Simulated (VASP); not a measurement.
## NbW under changes of volume

One of the cells (16.181 Å³/atom); the others are scaled copies at fixed shape and fractional positions:

```
W Nb
1.0
     1.59489   -2.24242    0.00000
     1.59489    2.24242    0.00000
     0.00000    0.00000    4.52437
W Nb
1 1
Direct
  0.50000 0.50000 0.50000
  0.00000 0.00000 0.00000
```

The cell comes from a database or a generator and needn't be the stable form of this composition.

```yaml
Program: VASP 6.6.1
Functional: LDA
Potentials_or_basis: VASP PAW LDA potentials, release 64 (W_sv, Nb_sv)
Cutoff: 520 eV
k_mesh: 8 × 8 × 6
Occupations: fermi-dirac, width 0.05 eV
Spin: no spin polarisation
```

```csv
volume (Å³/atom),energy over the lowest point (meV/atom),pressure (GPa)
15.534,23.23,11.8
15.857,5.63,5.6
16.181,0.00,0.0
16.505,5.18,-5.1
16.828,?,?
```

**Question.** What does the run at 16.828 Å³/atom give?

**Answer.** Energy over the lowest point 20.12 meV/atom; pressure -9.7 GPa.

Worked out: A Birch-Murnaghan fit of order 2 (a polynomial in V^(-2/3)) to the other rows has its minimum at 16.18 Å³/atom with B0 = V·E''(V) = 268 GPa at fixed shape and positions, which overstates the stiffness. It gives 20.14 meV/atom at 16.828 Å³/atom, against the run's 20.12, and -dE/dV = -9.7 GPa, against -9.7.

Energies are extrapolated to zero smearing.

Run times: 5 timed runs behind this (LDA equation of state; inputs of 2 atoms) took 21 to 22 s of wall time each (median 22 s), on one MPI rank of Intel Xeon Platinum 8488C (Sapphire Rapids). Launch command: `mpirun -np 1 vasp_std > vasp.out`. The hosts were shared, so the times are rough.
